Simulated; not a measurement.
**Convergence of TaO2 with the occupation rule**

Level of theory: DFT PBEsol, scalar-relativistic, plane waves, PAW.

```cif
data_structure
_symmetry_space_group_name_H-M 'P 1'
_symmetry_Int_Tables_number 1
_cell_length_a 5.0071
_cell_length_b 5.0071
_cell_length_c 2.8761
_cell_angle_alpha 90.000
_cell_angle_beta 90.000
_cell_angle_gamma 90.000
_cell_volume 72.11
loop_
_atom_site_label
_atom_site_type_symbol
_atom_site_fract_x
_atom_site_fract_y
_atom_site_fract_z
_atom_site_occupancy
Ta1 Ta 0.00000 0.00000 0.50000 1
Ta2 Ta 0.50000 0.50000 0.00000 1
O1 O 0.71472 0.28528 0.50000 1
O2 O 0.28528 0.71472 0.50000 1
O3 O 0.21472 0.21472 0.00000 1
O4 O 0.78528 0.78528 0.00000 1
```

The plane-wave cutoff is 420 eV, the Γ-centred k-mesh is 8×8×12 and the spin treatment is unpolarised.

The atoms are held and the occupation rule is swept. Energies are extrapolated to zero smearing and count from the reference run, 8×8×12 Γ-centred mesh, Gaussian smearing 0.1 eV. The cell isn't necessarily relaxed at this level. Spin–orbit coupling is left out. Pressure is positive in compression.

| rule, width (eV) | ΔE (meV/atom) | ΔF, free energy (meV/atom) | P (GPa) | largest change of a force component (eV/Å) |
| --- | --- | --- | --- | --- |
| Gaussian 0.1 | ? | ? | ? | ? |
| Fermi–Dirac 0.02 | 0.17 | 1.12 | -8.28 | 0.012 |
| Fermi–Dirac 0.1 | -0.91 | -5.95 | -8.25 | 0.022 |
| Fermi–Dirac 0.2 | -2.12 | -24.1 | -8.04 | 0.068 |
| Fermi–Dirac 0.3 | -4.40 | -52.2 | -7.72 | 0.127 |
| Methfessel–Paxton 0.1 | 0.15 | 1.39 | -8.29 | 0.008 |
| Methfessel–Paxton 0.2 | ? | ? | ? | ? |
| Methfessel–Paxton 0.3 | ? | ? | ? | ? |
| Methfessel–Paxton 0.5 | -1.26 | -0.24 | -8.34 | 0.021 |
| cold 0.01 | 0.14 | 1.53 | -8.26 | 0.032 |
| cold 0.2 | -0.44 | 0.31 | -8.30 | 0.005 |
| cold 0.5 | -1.87 | -3.78 | -8.23 | 0.007 |
| tetrahedron | ? | ? | ? | ? |

Task: Fill in the withheld rows.

Result: The withheld rows:

```
     rule, width (eV)  ΔE (meV/atom)  ΔF, free energy (meV/atom) P (GPa) largest change of a force component (eV/Å)
         Gaussian 0.1           0.00                        0.00    -8.28                                       0.000
Methfessel–Paxton 0.2          -0.37                        0.69    -8.30                                       0.000
Methfessel–Paxton 0.3          -0.94                        0.20    -8.32                                       0.007
          tetrahedron           0.15                        1.54    -8.31                                       0.003
```

Cost: 13 timed runs behind this (PBEsol single point; inputs of 6 atoms) took 14 to 25 s of wall time each (median 23 s), on one thread of Intel Xeon Platinum 8375C (Ice Lake) or Intel Xeon at 2.5 GHz (Skylake/Cascade Lake). Launch command: `dft run input.yaml --threads 1 --pin off --max-ram 2560MiB --backend cpu --events-out ev --progress --plain --runs-dir out`. The hosts were shared, and the program was a development build.
